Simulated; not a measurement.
## Comparing structures of K3As

Level of theory: DFT PBE, scalar-relativistic, plane waves, PAW. Settings: cutoff 420 eV, Γ-centred meshes no coarser than 0.19 Å⁻¹ for metals and 0.3 Å⁻¹ for insulators (2π included), Gaussian smearing.

Temperature and zero-point effects are left out. The comparison covers the computed candidates alone. The k mesh leaves about 4 meV/atom of noise in metals.  Against the elements the lowest lies at -0.33 eV/atom.

3 of the 3 relaxed structures, chosen for unlike contacts. Contacts of a pair count up to 1.25 times its shortest distance.

```csv
cell,type or group,contacts,shortest K–As (Å),V (Å³/atom),gap on mesh (eV),ΔE (meV/atom)
A,Na3As,K: 6.7 K + 3.7 As; As: 11 K,3.38,38.52,0.11,0
B,BiF3 (D0_3),K: 9.3 K + 4.7 As; As: 14 K,3.55,34.40,0.51,49
C,Cu3Au (L1_2),K: 8 K + 4 As; As: 12 K,3.73,36.66,0.00,201
```

Q: With H = E + PV at fixed volumes, which structure takes over first under pressure?

A: Enthalpies over A in meV/atom, with 1 GPa Å³ = 6.24 meV:

```
P (GPa)    B    C
      0   49  201
      1   24  189
      4  -53  155
```

B (BiF3 (D0_3)) crosses zero first, at 49 / (6.24 × 4.11) = 1.9 GPa. This holds only while the pressure stays small beside the bulk moduli; compression, and phases that weren't computed, would shift it.

Cost: 4 runs of about 3.1 core-minutes in all, on Intel Xeon Platinum 8259CL (Skylake/Cascade Lake), Arm Neoverse V2 (shared hosts).